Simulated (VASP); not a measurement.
# What a plain VASP input misses: self-consistent run

Plain means here: the program's defaults. The error is the difference from a run with the tightest settings of the same material.

| Material | Functional | Tolerance | Stress: error (GPa) | Worst error over its tolerance |
|---|---|---|---|---|
| K (I4/mmm) | PBEsol | stress within 0.2 GPa | 0.03 | 0.17 |
| Sr (I4/mmm) | PBE+D3(BJ) | stress within 1 GPa | 0.0 | 0.03 |
| Ir (I4/mmm) | optB86b-vdW | stress within 1 GPa | 3.5 | 3.5 |
| Tc (I4/mmm) | LDA | stress within 1 GPa | 13.7 | 14 |
| Sc (I4/mmm) | PBE | stress within 0.2 GPa | 1.55 | 7.7 |
| In (P-3m1) | PBE | stress within 0.2 GPa | 1.69 | 8.4 |
| Ba (P4/mmm) | RPBE | stress within 0.2 GPa | 0.55 | 2.7 |
| MoS₂ (R3m) | vdW-DF2 | stress within 0.2 GPa | 2.08 | 10 |

6 of the 8 plain inputs miss the tolerance; the largest miss is Tc (I4/mmm), at 14 times it.

## A tuned input: Tc (I4/mmm), self-consistent run

LDA; PAW potentials Tc_pv (LDA set).

INCAR:
```
SYSTEM = Tc
GGA      = CA             ! functional
ISMEAR   = 0              ! smearing method
SIGMA    = 0.2            ! smearing width, eV
LWAVE    = .False.        ! write WAVECAR
LCHARG   = .False.        ! write CHGCAR
ISIF     = 2              ! what is computed and relaxed
PREC     = Low            ! precision mode
LASPH    = .True.         ! aspherical terms in the spheres
LREAL    = .False.        ! projectors in reciprocal space
ALGO     = Normal         ! electronic algorithm
EDIFF    = 1E-5           ! SCF threshold, eV
NELM     = 120            ! most SCF steps
GGA_COMPAT= .False.      
ENCUT    = 560            ! plane-wave cutoff, eV
NBANDS   = 16             ! bands
```

KPOINTS:
```
Automatic mesh
0
Gamma
  7 7 7
  0 0 0
```

POSCAR:
```
Tc
1.0
    0.0000000000      1.9500000000      1.9695000000
    1.9500000000      0.0000000000      1.9695000000
    1.9500000000      1.9500000000      0.0000000000
Tc
1
Direct
    0.0000000000      0.0000000000      0.0000000000
```

Commands:
```
cat potpaw_LDA.64/Tc_pv/POTCAR > POTCAR
mpirun -np 1 vasp_std > vasp.out
```

Wall-clock times: RPBE relaxation, 6.3 min on one MPI rank; PBE+D3(BJ) relaxation, 8.1 min on one MPI rank; PBE relaxation (2 runs), 10 to 19 min each on 1 to 2 MPI ranks; LDA relaxation, 16 min on one MPI rank; optB86b-vdW relaxation, 20 min on one MPI rank; PBEsol relaxation, 21 min on one MPI rank; vdW-DF2 relaxation (3 atoms), 87 min on 2 MPI ranks. They ran on various AMD EPYC and Intel Xeon processors. The times give a sense of scale, and aren't a controlled comparison. The hosts were shared with other jobs.
